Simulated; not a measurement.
Stress against strain in SiO₂

```
CELL_PARAMETERS angstrom
4.18010 0.00000 0.00000
0.00000 4.18010 0.00000
0.00000 0.00000 2.66780
ATOMIC_POSITIONS crystal
Si 0.00000 0.00000 0.00000
Si 0.50000 0.50000 0.50000
O 0.30670 0.30670 0.00000
O 0.19330 0.80670 0.50000
O 0.69330 0.69330 0.00000
O 0.80670 0.19330 0.50000
```

Atom numbers follow the list: Si1, Si2, O3, O4, O5, O6.

The cell is COD entry 9001276, as deposited and not checked against the literature; nothing was relaxed.

The calculation used an electronic-structure code, DFT, PBEsol, all-electron LAPW, scalar-relativistic.

Settings: a Γ-centred 6×6×9 k mesh, Fermi–Dirac smearing of 0.03 eV, basis error target 1 meV/atom, no spin polarisation.

The strain is applied along the Cartesian axes of the cell as listed (the other components stay zero). Fractional coordinates are held (clamped ions).

σ is the change of stress from the unstrained cell, whose pressure is 3.89 GPa (positive in compression); in σ tension is positive, so slopes are stress–strain coefficients at that pressure.

Only quantities that a quadratic follows smoothly over the whole series are listed; rougher ones are left out.

| εzz | σzz (GPa) | σxx (GPa) |
| --- | --- | --- |
| -0.0300 | -24.82 | -6.52 |
| -0.0100 | -7.71 | -2.06 |
| 0.0000 | 0.00 | 0.00 |
| 0.0100 | 7.18 | 1.96 |
| 0.0200 | 13.87 | 3.83 |
| 0.0300 | 20.08 | 5.61 |

Fit the series and read off the stiffness at zero strain.

Least-squares fits y = p0 + p1 x + p2 x² to the rows give σzz (GPa): p1 = 748, p2 = -2600; σxx (GPa): p1 = 202, p2 = -510. So C33 = 748 GPa and C13 = 202 GPa, for these axes.

One run, at εzz = -0.0200, is withheld. Predict its row.

The fits give -16.01, -4.24; the run gave -15.97, -4.24.

Time and hardware: 7 timed runs behind this (inputs of 6 atoms) took 13 to 79 s of wall time each (median 24 s), on 2 threads of various Arm Neoverse and Intel Xeon processors. Launch command: `dft run input.yaml --threads 2 --pin off --max-ram 8192MiB --backend cpu --events-out ev --progress --plain --runs-dir out`. The hosts were shared, and the program was a development build.
